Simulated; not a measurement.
# Trigonal deformation path in GaN

The calculation used an electronic-structure code, DFT r2SCAN, scalar-relativistic, plane waves, PAW. The runs took a 500 eV cutoff, a Γ-centred 12×12×12 mesh and Gaussian smearing (0.05 eV). No spin polarisation. Energies are free energies at this smearing, counted from the undisturbed cell; pressure is positive in compression.

The undisturbed cell (as given, not relaxed at this level; it stands at -1.2 GPa; this zinc-blende form isn't the usual structure):

```xyz
2
Lattice="0.0000 2.2535 2.2535 2.2535 0.0000 2.2535 2.2535 2.2535 0.0000" Properties=species:S:1:pos:R:3 pbc="T T T"
Ga    0.0000    0.0000    0.0000
N     3.3803    3.3803    3.3803
```

At fixed volume and fractional coordinates, lengths along (0.577, 0.577, 0.577) are scaled against those across it; ρ is that ratio over its starting value.

| ρ | ΔE (meV/atom) | pressure (GPa) | gap on the mesh (eV) |
| --- | --- | --- | --- |
| 0.500 | 7420.5 | 188.2 | 0.00 |
| 0.600 | 3495.5 | 97.3 | 0.09 |
| 0.710 | 1384.1 | 39.5 | 0.69 |
| 0.850 | 274.8 | 7.1 | 1.43 |
| 0.930 | 51.6 | 0.4 | 1.86 |
| 1.000 | 0.0 | -1.2 | 2.13 |
| 1.080 | 52.9 | 0.4 | 1.84 |
| 1.200 | 279.3 | 7.2 | 0.84 |
| 1.410 | 902.7 | 25.4 | 0.00 |
| 1.700 | 1829.6 | 48.7 | 0.00 |
| 2.000 | 2627.7 | 66.3 | 0.00 |

Where the gap reads zero the k-mesh, chosen for the insulator, is on the coarse side.

Run times: 11 of the runs behind this (r2SCAN single point; inputs of 2 atoms) took 9.8 to 27 s of wall time each (median 24 s), on one thread of Intel Xeon at 2.5 GHz (Skylake/Cascade Lake). Launch command: `dft run input.yaml --threads 1 --pin off --max-ram 2560MiB --backend cpu --events-out ev --progress --plain --runs-dir out`. The hosts were shared, and the program was a development build.
